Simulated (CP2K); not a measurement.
Runs of CP2K 2026.2 on SnAs. Symmetry: Fm-3m, No. 225, cubic system. Conventional cell: a = 5.681 Å, b = 5.681 Å, c = 5.681 Å, α = 90.00°, β = 90.00°, γ = 90.00°. Sn (site symmetry m-3m) is surrounded by 6 As at 2.84 Å. As (site symmetry m-3m) has 6 Sn at 2.84 Å as nearest neighbours. 

```tsv
task	level	potentials or basis	smearing	EPS_DEFAULT	NGRIDS	points a segment of the path (NPOINTS)	bands added on the path	CUTOFF of the grids	gap on the mesh (eV)	pressure (GPa)	V0 of scaled cells (Å³/atom)	B0 (GPa)
band structure	r2SCAN	POTENTIAL_UZH Sn GTH-SCAN-q4, As GTH-SCAN-q5; TZVP-MOLOPT-SCAN-GTH basis	fermi-dirac 0.0259 eV	1.0E-10	5	6	2	675 Ry	none	-1.1	-	-
equation of state	r2SCAN	POTENTIAL_UZH Sn GTH-SCAN-q4, As GTH-SCAN-q5; TZVP-MOLOPT-SCAN-GTH basis	fermi-dirac 0.0259 eV	1.0E-10	4	-	-	675 Ry	-	-	(a)	(b)
equation of state	LDA	GTH_POTENTIALS Sn GTH-PADE-q4, As GTH-PADE-q5; TZVP-MOLOPT-PBE-GTH basis	fermi-dirac 0.05 eV	1.0E-10	5	-	-	450 Ry	-	-	22.70	74
band structure	r2SCAN	POTENTIAL_UZH Sn GTH-SCAN-q4, As GTH-SCAN-q5; TZVP-MOLOPT-SCAN-GTH basis	fermi-dirac 0.1 eV	1.0E-10	5	10	6	675 Ry	none	-1.0	-	-
equation of state	LDA	GTH_POTENTIALS Sn GTH-PADE-q4, As GTH-PADE-q5; TZVP-MOLOPT-PBE-GTH basis	fermi-dirac 0.05 eV	1.0E-9	4	-	-	450 Ry	-	-	22.70	74
band structure	SCAN	POTENTIAL_UZH Sn GTH-SCAN-q4, As GTH-SCAN-q5; TZVP-MOLOPT-SCAN-GTH basis	fermi-dirac 0.0259 eV	1.0E-9	4	6	2	675 Ry	none	-0.5	-	-
band structure	LDA	GTH_POTENTIALS Sn GTH-PADE-q4, As GTH-PADE-q5; TZVP-MOLOPT-PBE-GTH basis	fermi-dirac 0.05 eV	1.0E-9	5	10	6	450 Ry	none	-0.7	-	-
band structure	TASK	POTENTIAL_UZH Sn GTH-SCAN-q4, As GTH-SCAN-q5; TZVP-MOLOPT-SCAN-GTH basis	fermi-dirac 0.05 eV	1.0E-10	5	10	6	675 Ry	none	0.4	-	-
```

Alike in all rows: no spin polarisation; cell as given; k mesh 8 × 8 × 8.

Task: Fill in the values left out.

Result: (a) 22.55; (b) 72.

Caveats: the basis of atomic orbitals isn't converged, which shifts pressures, moduli and gaps; the potentials were made for another functional, which shifts forces and pressure (some runs).

A k mesh can miss the band edges, and the runs leave out spin-orbit coupling on As, Sn.

A gap of «none» marks a metal or a gap under the smearing width.

Not every run made on this cell is shown here.

Wall time of the runs with 2 atoms in the input: LDA band structure, 21 s on one thread; r2SCAN band structure (2 runs), 23 to 50 s each on 1 to 2 threads; TASK band structure, 53 s on one thread; SCAN band structure, 61 s on one thread; LDA equation of state (2 runs), 72 s to 2.1 min each on 1 to 2 threads; r2SCAN equation of state, 9.5 min on one thread. They ran on various Arm Neoverse and Intel Xeon processors. The times give a sense of scale, and aren't a controlled comparison. The hosts were shared, so the times are rough.
